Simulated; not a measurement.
**SnPt3 (Pm-3m): equation of state**

One table from this session's results is given with a row withheld; the runs are named, their logs left out.

Program: an electronic-structure code. Level of theory: DFT PBE, scalar-relativistic, plane waves, PAW. These are calculated values, not measurements.

## The structure to begin with

The structure is cubic, space group Pm-3m (No. 221). The conventional cell has a = 4.061 Å, b = 4.061 Å, c = 4.061 Å, α = 90.00°, β = 90.00°, γ = 90.00°. Sn (site symmetry m-3m) is surrounded by 12 Pt at 2.87 Å. Pt (site symmetry 4/mmm) is surrounded by 4 Sn at 2.87 Å and 8 Pt at 2.87 Å.

Coordinates:

```
Sn Pt
1.0
     4.06052    0.00000    0.00000
     0.00000    4.06052    0.00000
     0.00000    0.00000    4.06052
Sn Pt
1 3
Direct
  0.00000 0.00000 0.00000
  0.00000 0.50000 0.50000
  0.50000 0.00000 0.50000
  0.50000 0.50000 0.00000
```

An earlier run at PBE left this cell at 16.737 Å³/atom and 0.00 GPa (10×10×10 mesh).

Volume factors to run: 0.980, 1.020, 0.960, 1.040.

The first run:

File input.yaml:

```yaml
crystal:
  lattice:
    - [4.0332649844, 0.0, 0.0]
    - [0.0, 4.0332649844, 0.0]
    - [0.0, 0.0, 4.0332649844]
  atoms:
    - { symbol: Sn, position: [0.0, 0.0, 0.0] }
    - { symbol: Pt, position: [0.0, 0.5, 0.5] }
    - { symbol: Pt, position: [0.5, 0.0, 0.5] }
    - { symbol: Pt, position: [0.5, 0.5, 0.0] }
basis:
  ecutwfc: 420
  ecutrho_ratio: 4
kpoints:
  mp_grid: { grid: [10, 10, 10] }
hamiltonian:
  xc: pbe
scf:
  occupations: { method: gaussian, width: 0.05 }
output:
  forces: true
  stress: true
  eigenvalues: true
```

On the command line:

```
> dft run input.yaml --threads 2 --pin off --max-ram 5120MiB --backend cpu --events-out ev --progress --plain --runs-dir out
```

Among the steps run: Scaling the volume by 0.980; At 1.020 of the relaxed volume; At 0.960 of the relaxed volume; Scaling the volume by 1.040.

One of the session's tables, all rows but one given; the rest of the session is left out.

It belongs to the step «Energy and pressure against volume». 

| volume (Å³/atom) | energy (meV/atom) | pressure (GPa) |
| --- | --- | --- |
| 16.068 | 18.07 | 9.04 |
| 16.403 | ? | ? |
| 16.737 | 0.00 | 0.00 |
| 17.072 | 3.97 | -3.72 |
| 17.407 | 15.24 | -6.98 |

Estimate the missing values for volume (Å³/atom) = 16.403.

Worked estimate for «energy (meV/atom)». A straight line through the neighbours (16.068, 18.07) and (16.737, 0.00) gives 18.07 + (0.00 − 18.07) × (16.403 − 16.068) / (16.737 − 16.068) = 9.02; a parabola fitted to 3 rows on both sides gives 4.69.

The run gave: energy (meV/atom): 4.31; pressure (GPa): 4.23. In «energy (meV/atom)» the line misses by +4.71 and the parabola by +0.38.

Timing: 5 of the runs behind this (PBE single point; inputs of 4 atoms) took 6.6 to 48 s of wall time each (median 7.3 s), on 2 threads of Arm Neoverse N1. The hosts were shared, so the times are rough. The program was a development build.
